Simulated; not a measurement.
SrFe2As2:

```
CELL_PARAMETERS angstrom
0.00000 2.78915 6.14825
2.75875 0.00000 6.14825
2.75875 2.78915 0.00000
ATOMIC_POSITIONS crystal
Sr 0.00000 0.00000 0.00000
As 0.63880 0.63880 0.36120
As 0.36120 0.36120 0.63880
Fe 0.25000 0.25000 0.25000
Fe 0.75000 0.75000 0.75000
```

Base run:

```yaml
Program: an electronic-structure code
Functional: r2SCAN
Potentials_or_basis: all-electron LAPW, scalar-relativistic
Cutoff: 307 eV (chosen from the basis error)
Basis_error_allowed: 0.002 eV/atom
k_mesh: 7 × 7 × 7
Occupations: fermi-dirac, width 0.05 eV
Spin: collinear spin, ferromagnetic start
Starting_moments: "[0.0, 0.0, 0.0, 3.0, 3.0] μB"
```

Its results: pressure 3.0 GPa; net moment 5.50 μB per cell; site moments Sr +0.01; As -0.03; Fe +2.75 μB; largest force 0.848 eV/Å.

Q: The run is repeated on the same cell with these changes: functional from r2SCAN to LDA. What comes out?

A: Pressure -10.0 GPa; net moment 0.00 μB per cell; site moments Sr -0.00; As -0.00; Fe +1.41, -1.41 μB; largest force 1.509 eV/Å.

Caveats: only a ferromagnetic start was run, and an antiferromagnetic order may lie lower in energy (some runs); forces of over 1 eV/Å show positions far from the minimum, so gaps and moduli don't describe the material at rest (some runs); the starting moments weren't kept (some runs).

Wall time of the runs with 5 atoms in the input: r2SCAN band structure, 4.8 min; LDA band structure, 18 min. They ran on 4 threads of Intel Xeon at 2.5 GHz (Skylake/Cascade Lake). Each time covers all that its run computed. The hosts were shared, so the times are rough. The program was a development build.
